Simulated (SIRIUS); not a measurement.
# CuPd (Skaergaardite) (Pm-3m) in SIRIUS: notebook

One crystal, CuPd (Skaergaardite), is run at these levels: PBE; tasks: single point.

All numbers are computed with SIRIUS 7.12.0; they aren't measurements. Logs are shortened: lines on timing, memory, paths and dates and some standing lists are left out, and cuts for length are marked. The log counts tension as positive stress, the text compression.

## 1. The structure

Symmetry: Pm-3m, No. 221, cubic system. Conventional cell: a = 2.988 Å, b = 2.988 Å, c = 2.988 Å, α = 90.00°, β = 90.00°, γ = 90.00°. Around Pd (site symmetry m-3m) lie 8 Cu at 2.59 Å. Cu (site symmetry m-3m) has 8 Pd at 2.59 Å as nearest neighbours.

## 2. Single point, PBE

Contents of sirius.json:

```json
{
  "control": {
    "processing_unit": "cpu",
    "std_evp_solver_name": "lapack",
    "gen_evp_solver_name": "lapack",
    "verbosity": 2,
    "print_forces": true,
    "ortho_rf": true,
    "use_second_variation": true,
    "rmt_max": 3.0,
    "num_bands_to_print": 24,
    "save_wf": true
  },
  "parameters": {
    "electronic_structure_method": "full_potential_lapwlo",
    "xc_functionals": ["XC_GGA_X_PBE", "XC_GGA_C_PBE"],
    "core_relativity": "dirac",
    "valence_relativity": "iora",
    "num_fv_states": 30,
    "smearing": "fermi_dirac",
    "smearing_width": 0.0003674932,
    "pw_cutoff": 20,
    "gk_cutoff": 3.78,
    "lmax_apw": 11,
    "lmax_rho": 8,
    "lmax_pot": 8,
    "num_mag_dims": 0,
    "auto_rmt": 0,
    "ngridk": [9, 9, 9],
    "shiftk": [0, 0, 0],
    "num_dft_iter": 80,
    "energy_tol": 1e-07,
    "density_tol": 1e-05,
    "use_symmetry": true
  },
  "settings": {"tol_ne": 1e-10},
  "iterative_solver": {"type": "exact"},
  "mixer": {"type": "anderson", "beta": 0.5, "max_history": 8},
  "unit_cell": {
    "lattice_vectors": [[5.6465016604, 0.0, 0.0], [0.0, 5.6465016604, 0.0], [0.0, 0.0, 5.6465016604]],
    "atom_types": ["Cu", "Pd"],
    "atom_files": {"Cu": "Cu.json", "Pd": "Pd.json"},
    "atoms": {"Cu": [[0.0, 0.0, 0.0]], "Pd": [[0.5, 0.5, 0.5]]}
  }
}
```

Contents of Cu.json:

```json
{
  "name": "copper",
  "symbol": "Cu",
  "number": 29,
  "mass": 63.546,
  "rmin": 1e-06,
  "rmt": 2.33,
  "nrmt": 800,
  "rinf": 15.61,
  "core": "1s2s2p",
  "valence": [
    {"basis": [{"enu": 0.06, "dme": 0, "n": 0, "auto": 0}, {"enu": 0.06, "dme": 1, "n": 0, "auto": 0}]},
    {"l": 0, "n": 1, "basis": [{"enu": 0.16, "dme": 0, "n": 0, "auto": 0}]},
    {"l": 1, "n": 2, "basis": [{"enu": 0.16, "dme": 0, "n": 0, "auto": 0}]},
    {"l": 2, "n": 3, "basis": [{"enu": 0.16, "dme": 0, "n": 0, "auto": 0}]},
    {"l": 3, "n": 4, "basis": [{"enu": 0.16, "dme": 0, "n": 0, "auto": 0}]}
  ],
  "lo": [
    {"l": 0, "basis": [{"enu": 0.16, "dme": 0, "n": 0, "auto": 0}, {"enu": 0.16, "dme": 1, "n": 0, "auto": 0}]},
    {
      "l": 0,
      "basis": [{"enu": -3.8459, "dme": 0, "n": 3, "auto": 1}, {"enu": -3.8459, "dme": 1, "n": 3, "auto": 1}]
    },
    {
      "l": 0,
      "basis": [{"enu": -3.8459, "dme": 1, "n": 3, "auto": 1}, {"enu": 0.16, "dme": 0, "n": 0, "auto": 0}]
    },
    {"l": 0, "basis": [{"enu": 0.16, "dme": 0, "n": 0, "auto": 0}, {"enu": 3.1072, "dme": 0, "n": 0, "auto": 0}]},
    {"l": 1, "basis": [{"enu": 0.16, "dme": 0, "n": 0, "auto": 0}, {"enu": 0.16, "dme": 1, "n": 0, "auto": 0}]},
    {
      "l": 1,
      "basis": [{"enu": -2.3053, "dme": 0, "n": 3, "auto": 1}, {"enu": -2.3053, "dme": 1, "n": 3, "auto": 1}]
    },
    {
      "l": 1,
      "basis": [{"enu": -2.3053, "dme": 1, "n": 3, "auto": 1}, {"enu": 0.16, "dme": 0, "n": 0, "auto": 0}]
    },
    {"l": 1, "basis": [{"enu": 0.16, "dme": 0, "n": 0, "auto": 0}, {"enu": 3.5493, "dme": 0, "n": 0, "auto": 0}]},
    {"l": 2, "basis": [{"enu": 0.16, "dme": 0, "n": 0, "auto": 0}, {"enu": 0.16, "dme": 1, "n": 0, "auto": 0}]},
    {"l": 2, "basis": [{"enu": 0.16, "dme": 1, "n": 0, "auto": 0}, {"enu": 0.16, "dme": 2, "n": 0, "auto": 0}]},
    {"l": 2, "basis": [{"enu": 0.16, "dme": 0, "n": 0, "auto": 0}, {"enu": 3.0335, "dme": 0, "n": 0, "auto": 0}]},
    {"l": 3, "basis": [{"enu": 0.16, "dme": 0, "n": 0, "auto": 0}, {"enu": 0.16, "dme": 1, "n": 0, "auto": 0}]},
    {"l": 3, "basis": [{"enu": 0.16, "dme": 0, "n": 0, "auto": 0}, {"enu": 3.3651, "dme": 0, "n": 0, "auto": 0}]}
  ],
  "free_atom": [... radial grid and density of the free atom, the start of the SCF ...]
}
```

Contents of Pd.json:

```json
{
  "name": "palladium",
  "symbol": "Pd",
  "number": 46,
  "mass": 106.42,
  "rmin": 1e-06,
  "rmt": 2.48,
  "nrmt": 800,
  "rinf": 14.72,
  "core": "1s2s2p3s3p3d",
  "valence": [
    {"basis": [{"enu": 0.06, "dme": 0, "n": 0, "auto": 0}, {"enu": 0.06, "dme": 1, "n": 0, "auto": 0}]},
    {"l": 0, "n": 1, "basis": [{"enu": 0.16, "dme": 0, "n": 0, "auto": 0}]},
    {"l": 1, "n": 2, "basis": [{"enu": 0.16, "dme": 0, "n": 0, "auto": 0}]},
    {"l": 2, "n": 3, "basis": [{"enu": 0.16, "dme": 0, "n": 0, "auto": 0}]},
    {"l": 3, "n": 4, "basis": [{"enu": 0.16, "dme": 0, "n": 0, "auto": 0}]}
  ],
  "lo": [
    {"l": 0, "basis": [{"enu": 0.16, "dme": 0, "n": 0, "auto": 0}, {"enu": 0.16, "dme": 1, "n": 0, "auto": 0}]},
    {"l": 0, "basis": [{"enu": -2.81, "dme": 0, "n": 4, "auto": 1}, {"enu": -2.81, "dme": 1, "n": 4, "auto": 1}]},
    {"l": 0, "basis": [{"enu": -2.81, "dme": 1, "n": 4, "auto": 1}, {"enu": 0.16, "dme": 0, "n": 0, "auto": 0}]},
    {"l": 0, "basis": [{"enu": 0.16, "dme": 0, "n": 0, "auto": 0}, {"enu": 2.7615, "dme": 0, "n": 0, "auto": 0}]},
    {"l": 1, "basis": [{"enu": 0.16, "dme": 0, "n": 0, "auto": 0}, {"enu": 0.16, "dme": 1, "n": 0, "auto": 0}]},
    {
      "l": 1,
      "basis": [{"enu": -1.5649, "dme": 0, "n": 4, "auto": 1}, {"enu": -1.5649, "dme": 1, "n": 4, "auto": 1}]
    },
    {
      "l": 1,
      "basis": [{"enu": -1.5649, "dme": 1, "n": 4, "auto": 1}, {"enu": 0.16, "dme": 0, "n": 0, "auto": 0}]
    },
    {"l": 1, "basis": [{"enu": 0.16, "dme": 0, "n": 0, "auto": 0}, {"enu": 3.1517, "dme": 0, "n": 0, "auto": 0}]},
    {"l": 2, "basis": [{"enu": 0.16, "dme": 0, "n": 0, "auto": 0}, {"enu": 0.16, "dme": 1, "n": 0, "auto": 0}]},
    {"l": 2, "basis": [{"enu": 0.16, "dme": 1, "n": 0, "auto": 0}, {"enu": 0.16, "dme": 2, "n": 0, "auto": 0}]},
    {"l": 2, "basis": [{"enu": 0.16, "dme": 0, "n": 0, "auto": 0}, {"enu": 2.6964, "dme": 0, "n": 0, "auto": 0}]},
    {"l": 3, "basis": [{"enu": 0.16, "dme": 0, "n": 0, "auto": 0}, {"enu": 0.16, "dme": 1, "n": 0, "auto": 0}]},
    {"l": 3, "basis": [{"enu": 0.16, "dme": 0, "n": 0, "auto": 0}, {"enu": 2.9891, "dme": 0, "n": 0, "auto": 0}]}
  ],
  "free_atom": [... radial grid and density of the free atom, the start of the SCF ...]
}
```

Contents of sirius_start.json:

```json
{
  "control": {
    "processing_unit": "cpu",
    "std_evp_solver_name": "lapack",
    "gen_evp_solver_name": "lapack",
    "verbosity": 1,
    "print_forces": false,
    "ortho_rf": true,
    "use_second_variation": true,
    "rmt_max": 3.0,
    "num_bands_to_print": 24,
    "save_wf": false
  },
  "parameters": {
    "electronic_structure_method": "full_potential_lapwlo",
    "xc_functionals": ["XC_LDA_X", "XC_LDA_C_PW"],
    "core_relativity": "dirac",
    "valence_relativity": "iora",
    "num_fv_states": 30,
    "smearing": "fermi_dirac",
    "smearing_width": 0.0055123983,
    "pw_cutoff": 20,
    "gk_cutoff": 3.02,
    "lmax_apw": 11,
    "lmax_rho": 8,
    "lmax_pot": 8,
    "num_mag_dims": 0,
    "auto_rmt": 0,
    "ngridk": [4, 4, 4],
    "shiftk": [0, 0, 0],
    "num_dft_iter": 30,
    "energy_tol": 0.01,
    "density_tol": 0.05,
    "use_symmetry": true
  },
  "settings": {"tol_ne": 1e-10},
  "iterative_solver": {"type": "exact"},
  "mixer": {"type": "anderson", "beta": 0.5, "max_history": 8},
  "unit_cell": {
    "lattice_vectors": [[5.6465016604, 0.0, 0.0], [0.0, 5.6465016604, 0.0], [0.0, 0.0, 5.6465016604]],
    "atom_types": ["Cu", "Pd"],
    "atom_files": {"Cu": "Cu.json", "Pd": "Pd.json"},
    "atoms": {"Cu": [[0.0, 0.0, 0.0]], "Pd": [[0.5, 0.5, 0.5]]}
  }
}
```

Potentials or basis: all-electron FP-LAPW, apw+lo standard.

The run is started by

```console
$ OMP_NUM_THREADS=1 sirius.scf --input=sirius_start.json --output=start.json
$ OMP_NUM_THREADS=1 sirius.scf --input=sirius.json --output=output.json --task=1
```

Output:

```text
[info] SIRIUS version : 7.12.0
[info] number of MPI ranks           : 1
[info] MPI grid                      : 1 1
[info] maximum number of OMP threads : 1
[fft] FFT context for density and potential
[fft] =====================================
[fft]   plane wave cutoff                     : 20
[fft]   grid size                             : 40 40 40   total : 64000
[fft]   grid limits                           : -19 20   -19 20   -19 20
[fft]   number of G-vectors within the cutoff : 24303
[fft]   number of G-shells                    : 672
[fft] FFT context for coarse grid
[fft] =====================================
[fft]   plane wave cutoff                     : 7.56
[fft]   grid size                             : 16 16 16   total : 4096
[fft]   grid limits                           : -7 8   -7 8   -7 8
[fft]   number of G-vectors within the cutoff : 1357
[fft]   number of G-shells                    : 55
[unit cell] lattice vectors
[unit cell]   a1 :       5.6465016604      0.0000000000      0.0000000000
[unit cell]   a2 :       0.0000000000      5.6465016604      0.0000000000
[unit cell]   a3 :       0.0000000000      0.0000000000      5.6465016604
[unit cell] reciprocal lattice vectors
[unit cell]   b1 :       1.1127571876      0.0000000000      0.0000000000
[unit cell]   b2 :       0.0000000000      1.1127571876      0.0000000000
[unit cell]   b3 :       0.0000000000      0.0000000000      1.1127571876
[unit cell] unit cell volume :       180.02730516 [a.u.^3]
[unit cell] 1/sqrt(omega)    :         0.07452995
[unit cell] MT volume        :       116.87700241 (64.92%)
[unit cell] IT volume        :        63.15030275 (35.08%)
[unit cell] number of atom types : 2
[unit cell] type id : 0 symbol : Cu mt_radius :   2.330000 num_atoms : 1
[unit cell] type id : 1 symbol : Pd mt_radius :   2.480000 num_atoms : 1
[unit cell] total number of atoms : 2
[unit cell] number of symmetry classes : 2
[unit cell] atom id  type id  class id             position                      vector_field
[unit cell] ------------------------------------------------------------------------------------------
[unit cell]      0        0        0      0.00000   0.00000   0.00000      0.00000   0.00000   0.00000
[unit cell]      1        1        1      0.50000   0.50000   0.50000      0.00000   0.00000   0.00000
[... 375 lines left out ...]
[diagonalize] ik:   33   -3.858589   -2.807002   -2.292231   -2.292231   -2.292159   -1.550684   -1.550682   -1.549893    0.105592    0.124683    0.125050    0.143464    0.163752    0.165193    0.204428    0.205402    0.243518    0.255964    0.421661    0.466440    0.505426    0.557072    0.627425    0.694192
[diagonalize] ik:   34   -3.858586   -2.806955   -2.292226   -2.292225   -2.292225   -1.550622   -1.550621   -1.550621    0.116497    0.121731    0.121731    0.155033    0.155033    0.155693    0.204070    0.204070    0.256480    0.256480    0.472626    0.505269    0.535231    0.535231    0.625847    0.625847
[generate_core_charge_density] atom class : 0
[generate_core_charge_density]   n,l,k : 1 0 1  energy :        -324.86800731
[generate_core_charge_density]   n,l,k : 2 0 1  energy :         -38.69393168
[generate_core_charge_density]   n,l,k : 2 1 1  energy :         -33.85381622
[generate_core_charge_density]   n,l,k : 2 1 2  energy :         -33.10047899
[generate_core_charge_density] atom class : 1
[generate_core_charge_density]   n,l,k : 1 0 1  energy :        -887.30137949
[generate_core_charge_density]   n,l,k : 2 0 1  energy :        -129.24170989
[generate_core_charge_density]   n,l,k : 2 1 1  energy :        -119.85415583
[generate_core_charge_density]   n,l,k : 2 1 2  energy :        -113.99571122
[generate_core_charge_density]   n,l,k : 3 0 1  energy :         -23.03516076
[generate_core_charge_density]   n,l,k : 3 1 1  energy :         -19.33050418
[... 30 lines left out ...]
[find] valence_eval_sum               :     -32.29585765
[find] core_eval_sum                  :   -3930.17415063
[find] kinetic energy                 :    6953.53255231
[find] enuc                           :   -8123.77377740
[find] <rho|V^{XC}>                   :    -276.01851340
[find] <rho|E^{XC}>                   :    -211.85737315
[find] <mag|B^{XC}>                   :       0.00000000
[find] <rho|V^{H}>                    :  -10639.98404720
[find] smearing (-TS)                 :      -0.00001458
[find] SCF correction                 :      -0.00000643
[find] Total energy                   :   -6702.09062827 (Ha),  -13404.18125653 (Ry)
[find] Free energy (E-TS)             :   -6702.09064285 (Ha),  -13404.18128570 (Ry)
[find] band gap (eV)                  :       0.00000000
[find] Efermi                         :       0.26886213
[find] iteration : 9, RMS (target) : 4.3155e-06 (1.0000e-05) , energy difference (target) : 1.5257e-08 (1.0000e-07)
[find] converged after 10 SCF iterations!
[find] Charges and magnetic moments
[find] --------------------------------------------------------------------------------
[find] atom      charge    core leakage
[find] --------------------------------------------------------------------------------
[find]    0   28.122512   -2.790295e-15
[find]    1   44.871019    1.237174e-08
[find] total core leakage    : 1.23717402e-08
[find] interstitial charge   : 2.006466
[find] total charge          : 74.999997
[find] Energy
[find] --------------------------------------------------------------------------------
[find] valence_eval_sum               :     -32.29585765
[find] core_eval_sum                  :   -3930.17415063
[find] kinetic energy                 :    6953.53255231
[find] enuc                           :   -8123.77377740
[find] <rho|V^{XC}>                   :    -276.01851340
[find] <rho|E^{XC}>                   :    -211.85737315
[find] <mag|B^{XC}>                   :       0.00000000
[find] <rho|V^{H}>                    :  -10639.98404720
[find] smearing (-TS)                 :      -0.00001458
[find] SCF correction                 :      -0.00000643
[find] Total energy                   :   -6702.09062827 (Ha),  -13404.18125653 (Ry)
[find] Free energy (E-TS)             :   -6702.09064285 (Ha),  -13404.18128570 (Ry)
[find] band gap (eV)                  :       0.00000000
[find] Efermi                         :       0.26886213
[ground_state]
[ground_state] ==== total Forces in Ha/bohr =====
[ground_state] atom:    0, force:       0.0000000      0.0000000      0.0000000
[ground_state] atom:    1, force:       0.0000000      0.0000000      0.0000000
[ground_state] ==== contribution from density =====
[ground_state] atom:    0, force:       0.0000000      0.0000000      0.0000000
[ground_state] atom:    1, force:       0.0000000      0.0000000      0.0000000
[ground_state] ==== contribution from Hartree potential =====
[ground_state] atom:    0, force:       0.0000000      0.0000000      0.0000000
[ground_state] atom:    1, force:       0.0000000      0.0000000      0.0000000
[ground_state] ==== contribution from IBS =====
[ground_state] atom:    0, force:       0.0000000      0.0000000      0.0000000
[ground_state] atom:    1, force:       0.0000000      0.0000000      0.0000000
```

Wall time 2 min (1 thread of Intel Xeon Platinum 8175M at 2.50GHz (Skylake/Cascade Lake), shared host); peak memory 0.43 GiB.

Results:

| Quantity | Value |
| --- | --- |
| Free energy | -182373.1771 eV |
| Band gap on the k mesh | none (metal or under the smearing width) |
| All electrons inside the program's atomic spheres | Pd 44.87; Cu 28.12 (radii Cu 2.33, Pd 2.48 bohr) |

Levels at points of the mesh, in eV from the Fermi level:
```csv
k point,band 17,band 18,band 19,band 20,band 21,band 22
"(0.00, 0.00, 0.00)",-0.09,-0.09,-0.09,8.99,8.99,8.99
```

## 3. Single point, PBE

sirius.json: that of step 2 with these lines changed.

```diff
@@ -20,3 +20,3 @@
     "smearing": "fermi_dirac",
-    "smearing_width": 0.0003674932,
+    "smearing_width": 0.0011024797,
     "pw_cutoff": 20,
```

Cu.json is that of step 2.

Pd.json is that of step 2.

sirius_start.json is that of step 2.

Potentials or basis: all-electron FP-LAPW, apw+lo standard.

The run is started by

```console
$ OMP_NUM_THREADS=1 sirius.scf --input=sirius_start.json --output=start.json
$ OMP_NUM_THREADS=1 sirius.scf --input=sirius.json --output=output.json --task=1
```

Wall time 2.1 min (1 thread of Intel Xeon Platinum 8175M at 2.50GHz (Skylake/Cascade Lake), shared host); peak memory 0.43 GiB.

The run converged. Its results:

```yaml
Free_energy: -182373.1796 eV
Band_gap_on_the_k_mesh: none (metal or under the smearing width)
All_electrons_inside_the_program's_atomic_spheres: Pd 44.87; Cu 28.12 (radii Cu 2.33, Pd 2.48 bohr)
```

Levels at points of the mesh, in eV from the Fermi level:
| k point | band 17 | band 18 | band 19 | band 20 | band 21 | band 22 |
| --- | --- | --- | --- | --- | --- | --- |
| (0.00, 0.00, 0.00) | -0.10 | -0.10 | -0.10 | 8.98 | 8.98 | 8.98 |

## 4. Single point, PBE

sirius.json: that of step 3 with these lines changed.

```diff
@@ -20,3 +20,3 @@
     "smearing": "fermi_dirac",
-    "smearing_width": 0.0011024797,
+    "smearing_width": 0.0036749322,
     "pw_cutoff": 20,
```

Cu.json is that of step 3.

Pd.json is that of step 3.

sirius_start.json is that of step 3.

The run is started by

```console
$ OMP_NUM_THREADS=1 sirius.scf --input=sirius_start.json --output=start.json
$ OMP_NUM_THREADS=1 sirius.scf --input=sirius.json --output=output.json --task=1
```

Run time: 2.1 min. Hardware: 1 thread of Intel Xeon Platinum 8175M at 2.50GHz (Skylake/Cascade Lake), shared host; peak memory 0.43 GiB.

Results (log left out):

| Property | Result |
| --- | --- |
| Free energy | -182373.2045 eV |
| Band gap on the k mesh | none (metal or under the smearing width) |
| All electrons inside the program's atomic spheres | Pd 44.87; Cu 28.12 (radii Cu 2.33, Pd 2.48 bohr) |

Levels at points of the mesh, in eV from the Fermi level:
```csv
k point,band 16,band 17,band 18,band 19,band 20,band 21,band 22,band 23
"(0.00, 0.00, 0.00)",-1.15,-0.18,-0.18,-0.18,8.90,8.90,8.90,15.92
```

(Continued in part 2 of 3.)
